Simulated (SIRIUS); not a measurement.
TiSi:

```
Ti Si
1.0
     1.81618   -2.11762    0.00000
     1.81618    2.11762    0.00000
     0.00000    0.00000    3.80393
Ti Si
1 1
Direct
  0.50000 0.50000 0.00000
  0.00000 0.00000 0.50000
```

The cell comes from a database or a generator and needn't be the stable form of this composition.

Base run:

| Quantity | Value |
| --- | --- |
| Program | SIRIUS 7.10.0 |
| Functional | BLYP |
| Potentials or basis | PseudoDojo 0.4.1 PBE standard (scalar relativistic) |
| Cutoff | 1152 eV |
| Density cutoff | 4606 eV |
| k mesh | 7 × 7 × 5 |
| Occupations | fermi-dirac, width 0.05 eV |
| Spin | no spin polarisation |

Its results: band gap on the k mesh none (metal or under the smearing width); pressure 6.6 GPa.

Q: The run is repeated on the same cell with these changes: functional from BLYP to PBEsol; libxc names from ["XC_GGA_X_B88", "XC_GGA_C_LYP"] to ["XC_GGA_X_PBE_SOL", "XC_GGA_C_PBE_SOL"]. What comes out?

A: Band gap on the k mesh none (metal or under the smearing width); pressure -4.0 GPa.

Caveats: the potentials were made for another functional, which shifts forces and pressure.

Wall time of the runs with 2 atoms in the input: BLYP single point, 30 s; PBEsol single point, 30 s. They ran on one thread of Arm Neoverse V2. The times give a sense of scale, and aren't a controlled comparison. The hosts were shared with other jobs, which can slow a run.
